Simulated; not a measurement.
input.yaml for TaF3

```yaml
crystal:
  lattice:
    - [3.9012, 0.0, 0.0]
    - [0.0, 3.9012, 0.0]
    - [0.0, 0.0, 3.9012]
  atoms:
    - { symbol: Ta, position: [0.0, 0.0, 0.0] }
    - { symbol: F, position: [0.5, 0.0, 0.0] }
    - { symbol: F, position: [0.0, 0.5, 0.0] }
    - { symbol: F, position: [0.0, 0.0, 0.5] }
basis:
  ecutwfc: 500
kpoints:
  mp_grid: { grid: [6, 6, 6] }
hamiltonian:
  xc: r2scan
scf:
  occupations: { method: gaussian, width: 0.1 }
  mixing: { algorithm: anderson }
  initial_density: { chi_scale: 0, normalization: atom }
  eigensolver: { real_solve: false }
  max_iter: 96
output:
  forces: true
  stress: true
  eigenvalues: true
```

Command:

```bash
dft run input.yaml --threads 1 --pin off --max-ram 1331MiB --backend cpu --events-out ev --progress --plain --runs-dir out
```

From the log (HF is the Harris–Foulkes energy, dr2 the density residual in eV):

```text
Pseudopotential: Ta, paw, valence charge 13, recommended cutoff 500 eV (meta_gga)
Pseudopotential: F, paw, valence charge 7, recommended cutoff 500 eV (meta_gga)
Crystal: 4 atoms, lattice volume = 59.374 Å³
Basis set: ecut = 500 eV, 1503 PW (Γ), exchange–correlation on 120×120×120 points (64 copies of the dense FFT grid, shifted against one another)
Bands: 21, of which v1, the nominal top of the filled ones, is band 17 counted from 1 (16 counted from 0)
Symmetry: 48 space group operations
Space group: Pm-3m (ITA 221), of the structure as read, at distance tolerance 3.9e-5 Å
k-points: 20 of 216
PAW frozen core: Ta, regenerated for the run's functional (the file was generated under x = pbe(κ = 0.804, μ = 0.2195), c = pbe(β = 0.0667))
PAW frozen core: F, regenerated for the run's functional (the file was generated under x = pbe(κ = 0.804, μ = 0.2195), c = pbe(β = 0.0667))
Initial density: superposition of atomic densities
SCF iter   1: HF=-12375.842192 eV  Δρ=1.02e-1  dr2=4.85e0  dr2_τ=4.81e-1
SCF iter   2: HF=-12374.610571 eV  Δρ=5.07e-2  dr2=5.28e-1  dr2_τ=1.44e-1  κ⁻¹=1.0e0(r=1)
SCF iter   3: HF=-12374.655793 eV  Δρ=1.28e-2  dr2=6.43e-2  dr2_τ=3.61e-3  κ⁻¹=7.3e-2(r=2)
SCF iter   4: HF=-12374.645686 eV  Δρ=1.65e-3  dr2=8.93e-4  dr2_τ=8.24e-5  κ⁻¹=1.3e-3(r=3)
SCF iter   5: HF=-12374.645747 eV  Δρ=2.35e-4  dr2=2.03e-5  dr2_τ=5.60e-6  κ⁻¹=2.9e-5(r=4)
SCF iter   6: HF=-12374.645764 eV  Δρ=8.31e-5  dr2=4.49e-6  dr2_τ=1.52e-7  κ⁻¹=1.5e-6(r=5)
SCF iter   7: HF=-12374.645763 eV  Δρ=1.84e-5  dr2=2.49e-7  dr2_τ=1.09e-8  κ⁻¹=1.5e-7(r=6)
SCF iter   8: F=-12374.645763 eV  HF=-12374.645763 eV  Δρ=9.27e-7  dr2=3.01e-10  dr2_τ=1.31e-10
SCF 1 converged in 8 iterations: F = -12374.645763 eV  dr2 = 3.01e-10
SCF converged after 8 iterations
Stability not checked: this state was not tested for a lower state beside it, because the mixer in use, unlike msr1, does not test its closes by its own steps (another_mixer; see scf.mixing.algorithm and scf.lower_state_search)
Free energy (F): -12374.645763 eV
E sigma→0 (E₀):  -12374.637935 eV
Entropy (-TS):   -0.015656 eV (-3.914 meV/atom)
Fermi energy:    10.244055 eV
--- Forces (eV/Å), atoms counted from 1 ---
  atom   1  Ta    -0.00000000    -0.00000000     0.00000000
  atom   2  F      0.00000000     0.00000000     0.00000000
  atom   3  F      0.00000000     0.00000000     0.00000000
  atom   4  F      0.00000000     0.00000000     0.00000000
--- Stress (GPa, compression-positive) ---
       22.115330      -0.000000       0.000000
        0.000000      22.115330       0.000000
        0.000000       0.000000      22.115330
  P = ⅓ Tr σ = 22.1153 GPa (221.153 kbar)
```

The inputs are trials, many of them unsound on purpose. Their numbers show the effect of the settings and aren't properties of the material.

Wall-clock times with 4 atoms in the input: PBE single point, 0.66 s; r2SCAN single point, 2.5 s. They ran on one thread (processor not recorded). This isn't a like-for-like benchmark. The program was a development build.
